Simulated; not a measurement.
SrCd: frozen-core PAW against all-electron methods

```yaml
crystal:
  lattice:
    - [4.03563, 0.00000, 0.00000]
    - [0.00000, 4.03563, 0.00000]
    - [0.00000, 0.00000, 4.03563]
  atoms:
    - { symbol: Sr, position: [0.50000, 0.50000, 0.50000] }
    - { symbol: Cd, position: [0.00000, 0.00000, 0.00000] }
```

Atom numbers follow the list: Sr1, Cd2.

The cell is the one relaxed in the Materials Project (mp-30496), not relaxed further here; entries there can be hypothetical.

Levels of theory: DFT, PBEsol, PAW with the program's default frozen-core files, scalar-relativistic; DFT, PBEsol, all-electron LAPW, scalar-relativistic.

For PAW: a Γ-centred 9×9×9 k mesh, Fermi–Dirac smearing of 0.05 eV, cutoff 420 eV, no spin polarisation; the PAW files were made with PBE, and the program remakes their frozen cores for this functional. LAPW targets a basis error of 0.5 meV/atom. The runs share mesh, smearing and spin set-up. Plane-wave (PAW) pressures include the program's estimate of the Pulay term.

Stress and pressure are positive in compression.

Levels count from the Fermi level.

```tsv
quantity	PAW	LAPW
pressure (GPa)	-1.14	-1.14
highest filled level at R (eV)	-0.763	-0.763
highest filled level at M (eV)	-0.057	-0.057
lowest empty level at M (eV)	1.049	1.049
highest filled level at Γ (eV)	-5.774	-5.773
lowest empty level at Γ (eV)	1.321	1.321
```

Of two timed runs behind this (inputs of 2 atoms), the shorter took 3.4 s of wall time and the longer 6.5 s, on one thread (processor not recorded). The program was a development build.
